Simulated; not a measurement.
# Straining MnGa

Theory: DFT PBEsol, scalar-relativistic, plane waves, PAW. Run with 420 eV cutoff, 16×16×12 k-mesh, Gaussian smearing of 0.10 eV, collinear spin.

The relaxed crystal:

```
Mn Ga
1.0
     2.67196    0.00000    0.00000
     0.00000    2.67196    0.00000
     0.00000    0.00000    3.57550
Mn Ga
1 1
Cartesian
  1.3360 1.3360 1.7878
  0.0000 0.0000 0.0000
```

Deformation: biaxial strain in the a-b plane, with the length and tilt of c and the atoms relaxed, all within the symmetry that the strain leaves. Energies are extrapolated to zero smearing.

```
strain (%)  ΔE (meV/atom) a (Å) b (Å) c (Å) moment (μB/cell)
      -2.0            7.8  2.619  2.619  3.658              2.43
      -1.0            1.9  2.645  2.645  3.619              2.43
      +0.0            0.0  2.672  2.672  3.575              2.42
      +1.0            1.6  2.699  2.699  3.530              2.41
      +2.0            6.2  2.725  2.725  3.483              2.40
```

Q: What stiffness (1/V) d²E/dε² at zero strain does a cubic fit over all points give?

A: A cubic fit gives (1/V) d²E/dε² = 439 GPa at zero strain (twice the biaxial modulus).

Q: How does the free axis c answer a small strain?

A: Between the innermost points its strain is -1.24 times the applied one.

Wall times with 2 atoms in the input, where recorded: PBEsol single point, 25 s; PBEsol cell relaxation (4 runs), 80 to 98 s each. They ran on one thread (processor not recorded). Each time covers all that its run computed. The program was a development build.
